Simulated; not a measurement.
## Straining InCu2

Computed with DFT PBEsol, scalar-relativistic, plane waves, PAW. Run with 420 eV cutoff, 12×12×8 k-mesh, Gaussian smearing of 0.10 eV, no spin polarisation.

Reference structure (relaxed):

```
CELL_PARAMETERS angstrom
4.39341 0.00000 0.00000
-2.19670 3.80480 0.00000
0.00000 0.00000 5.25669
ATOMIC_POSITIONS crystal
In 0.33333 0.66667 0.75000
In 0.66667 0.33333 0.25000
Cu 0.33333 0.66667 0.25000
Cu 0.66667 0.33333 0.75000
Cu 0.00000 0.00000 0.00000
Cu 0.00000 0.00000 0.50000
```

Deformation: biaxial strain in the a-b plane, with the length and tilt of c and the atoms relaxed, all within the symmetry that the strain leaves. Energies are extrapolated to zero smearing. Stress is positive in compression, on the Cartesian axes of the cell above.

Strains computed: -4.5, -3.0, -1.5, +1.5, +3.0, +4.5 %.

Question: At which strain does the energy stand 22.8 meV/atom over the relaxed crystal with σxx = -7.74, σyy = -7.74, σzz = -0.01 GPa?

Answer: +3.0 %.

Wall times with 6 atoms in the input, where recorded: PBEsol single point, 26 s on one thread of Arm Neoverse V2; PBEsol cell relaxation (6 runs), 1.9 to 3.4 min each on one thread of Arm Neoverse V1. This isn't a like-for-like benchmark. The hosts were shared with other jobs. The program was a development build.
